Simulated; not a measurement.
Input and command of a calculation (plane waves; scalar-relativistic PAW potentials unless the input names others):

```yaml
crystal:
  lattice:
    - [2.9336830122, 0.0, 0.0]
    - [-1.466841506, 2.5406440151, 0.0]
    - [0.0, 0.0, 5.7009597495]
  atoms:
    - { symbol: Cd, position: [0.3333333333, 0.6666666667, 0.25] }
    - { symbol: Cd, position: [0.6666666667, 0.3333333333, 0.75] }
basis:
  ecutwfc: 420
kpoints:
  mp_grid: { grid: [18, 18, 8] }
hamiltonian:
  xc: pbe
scf:
  occupations: { method: fixed }
  max_iter: 80
output:
  forces: true
  eigenvalues: true
  stress: true
```

```bash
dft run input.yaml --threads 1 --pin off --max-ram 1331MiB --backend cpu --events-out ev --progress --plain --runs-dir out
```

Abridged log:
```
Basis set: ecut = 420 eV, 835 PW (Γ), exchange–correlation on 40×40×80 points (8 copies of the dense FFT grid, shifted against one another)
Bands: 24, of which v1, the nominal top of the filled ones, is band 20 counted from 1 (19 counted from 0)
Symmetry: 24 space group operations
k-points: 185 of 2592
SCF iter   1: F=—  HF=-16508.501150 eV  |F-HF|=—  |Δ(HF+E_count)|=         —  Δρ=3.03e-3  dr2=6.10e-3  ethr=1.77e-3  ⟨swp⟩=4.6  Hψ=15208  notcnv=0  defer=332
SCF iter   2: F=—  HF=-16508.499699 eV  |F-HF|=—  |Δ(HF+E_count)|=   1.45e-3  Δρ=1.17e-3  dr2=7.81e-4  ethr=1.52e-5  ⟨swp⟩=2.2  Hψ=6826  notcnv=0  defer=367
SCF iter   3: F=—  HF=-16508.499519 eV  |F-HF|=—  |Δ(HF+E_count)|=   1.80e-4  Δρ=4.24e-4  dr2=5.53e-5  ethr=1.95e-6  ⟨swp⟩=2.0  Hψ=7032  notcnv=0  defer=367
SCF iter   4: F=—  HF=-16508.499509 eV  |F-HF|=—  |Δ(HF+E_count)|=   1.05e-5  Δρ=9.72e-5  dr2=2.10e-6  ethr=1.38e-7  ⟨swp⟩=2.2  Hψ=7827  notcnv=0  defer=81
SCF iter   5: F=-16508.499510 eV  HF=-16508.499510 eV  |F-HF|=2.49e-8  |Δ(HF+E_count)|=   1.11e-6  Δρ=1.07e-5  dr2=4.37e-8  ethr=5.25e-9  ⟨swp⟩=2.0  Hψ=6617  notcnv=0  defer=71
SCF iter   6: F=-16508.499510 eV  HF=-16508.499510 eV  |F-HF|=2.29e-10  |Δ(HF+E_count)|=   6.62e-9  Δρ=9.41e-7  dr2=1.45e-10  ethr=1.09e-10  ⟨swp⟩=4.2  Hψ=18079  notcnv=0
SCF 1 converged in 6 iterations: F = -16508.499510 eV  dr2 = 1.45e-10
SCF converged after 6 iterations
Free energy (F): -16508.499510 eV
Harris-Foulkes:  -16508.499510 eV  (|F-HF|=2.29e-10)
Internal energy: -16508.499510 eV  (E = F + TS)
E sigma→0 (E₀):  -16508.499510 eV
Fermi energy:    16.736262 eV
--- Forces (eV/Å), atoms counted from 1 ---
  atom   1  Cd     0.00000000     0.00000000     0.00000000
  atom   2  Cd     0.00000000     0.00000000     0.00000000
--- Stress (GPa, compression-positive) ---
       10.348869       0.000000       0.000000
        0.000000      10.348869       0.000000
        0.000000       0.000000      -2.091996
  P = ⅓ Tr σ = 6.2019 GPa (62.019 kbar)
```

Q: What should be changed?

A: The fault is fixed occupations on a metal: they fill the same number of bands at every k-point, while the true filling differs from point to point (scf.occupations: {"method": "gaussian", "width": 0.1} → {"method": "fixed"}, the first being the value of the sound run). Setting it back cures it. The run converged all the same, with an energy at zero smearing 183 meV/atom above the reference's, pressure 6.20 GPa, largest force 0.000 eV/Å, no gap on the mesh, so convergence alone doesn't show that an input is right. A reference run from the same start on usual settings converged with pressure 4.45 GPa, largest force 0.000 eV/Å, no gap on the mesh.

Cost: of two timed runs behind this (inputs of 2 atoms), the shorter needed 17 s of wall time and the longer 20 s, on one thread (processor not recorded). Of these: PBE single point, 17 s. The program was a development build.
